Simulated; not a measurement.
The system is YSi2Os2.

```
CELL_PARAMETERS angstrom
-2.06770 2.06770 4.84540
2.06770 -2.06770 4.84540
2.06770 2.06770 -4.84540
ATOMIC_POSITIONS crystal
Os 0.25000 0.75000 0.50000
Os 0.75000 0.25000 0.50000
Y 0.00000 0.00000 0.00000
Si 0.62500 0.62500 0.00000
Si 0.37500 0.37500 0.00000
```

```yaml
Program: an electronic-structure code
Task: single point
Functional: PBE
Potentials_or_basis: built-in PAW
Cutoff: "420 eV (not typed: the program's choice for these potentials)"
k_mesh: 9 × 9 × 9
Occupations: fermi-dirac, width 0.05 eV
Spin: no spin polarisation
```

On this cell: pressure 2.6 GPa; largest force 0.267 eV/Å; band gap on the k mesh none (metal or under the smearing width).

The same run follows on a disturbed copy (atoms moved at random, drawn with an rms of 0.05 Å):

```
Os Y Si
1.0
    -2.06770    2.06770    4.84540
     2.06770   -2.06770    4.84540
     2.06770    2.06770   -4.84540
Os Y Si
2 1 2
Direct
  0.25313 0.74459 0.50053
  0.76413 0.25980 0.51911
  0.99119 0.99169 0.98892
  0.62701 0.62832 0.00958
  0.38210 0.38735 0.02253
```

Problem. What changes?

Solution. The energy (extrapolated to zero smearing) moves by +14.4 meV/atom; pressure 2.9 GPa; largest force 1.097 eV/Å; band gap on the k mesh none (metal or under the smearing width).

Forces in eV/Å, atoms in the order of the input:
```
Os   1.083  0.094 -0.152
Os  -0.360 -0.367 -0.544
Y    0.300  0.299  0.182
Si  -0.020 -0.048  0.543
Si  -1.002  0.023 -0.028
```

Stress tensor (GPa, compression positive):
```
 2.26  0.18 -1.67
 0.18  3.39  0.36
-1.67  0.36  3.01
```

Caveats: the cell's inner coordinates are idealised or old, which leaves forces on the atoms.

Time and hardware: of two timed runs behind this (PBE single point; inputs of 5 atoms), the shorter needed 4.7 s of wall time and the longer 37 s, on 2 threads of Arm Neoverse V2. Launch command: `dft run input.yaml --threads 2 --pin off --max-ram 5120MiB --backend cpu --events-out ev --progress --plain --runs-dir out`. The hosts were shared, and the program was a development build.
